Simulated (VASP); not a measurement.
The system is ScGa3.

```
Ga Sc
1.0
     4.09500    0.00000    0.00000
     0.00000    4.09500    0.00000
     0.00000    0.00000    4.09500
Ga Sc
3 1
Direct
  0.50000 0.50000 0.00000
  0.50000 0.00000 0.50000
  0.00000 0.50000 0.50000
  0.00000 0.00000 0.00000
```

```yaml
Program: VASP 6.6.1
Task: relaxation of cell and atoms
Functional: PBEsol
Dispersion: D3
Potentials_or_basis: VASP PAW PBE potentials, release 64 (Ga_d, Sc_sv)
Cutoff: 600 eV
k_mesh: 7 × 7 × 7
Occupations: fermi-dirac, width 0.05 eV
Spin: no spin polarisation
```

At the start: pressure -4.9 GPa; volume 17.17 Å³/atom.

Where does the relaxation end?

Over 3 steps the energy falls by 19.5 meV/atom and the volume is 16.01 Å³/atom (-6.8 %); space group Pm-3m (No. 221, to 0.05 Å).

Step by step:
```
step  energy change (eV)  largest force (eV/Å)  pressure (GPa)  volume (Å³)
   1              0.0000                0.0000           -4.92        68.67
   2             -0.0768                0.0000            0.66        63.56
   3             -0.0779                0.0000            0.00        64.02
```

Final structure:
```
Ga Sc
1.0
     4.00048    0.00000    0.00000
     0.00000    4.00048    0.00000
     0.00000    0.00000    4.00048
Ga Sc
3 1
Direct
  0.50000 0.50000 0.00000
  0.50000 0.00000 0.50000
  0.00000 0.50000 0.50000
  0.00000 0.00000 0.00000
```

Caveat: the PAW data sets were made with another functional, which shifts forces and pressure a little; pairwise dispersion overbinds metals, which lowers pressure and volume.

Cost: the PBEsol+D3 cell relaxation behind this (4 atoms in its input) needed 1.8 min of wall time on one MPI rank of Intel Xeon Platinum 8488C (Sapphire Rapids). Command: `mpirun -np 1 vasp_std > vasp.out`. The host was shared with other jobs.
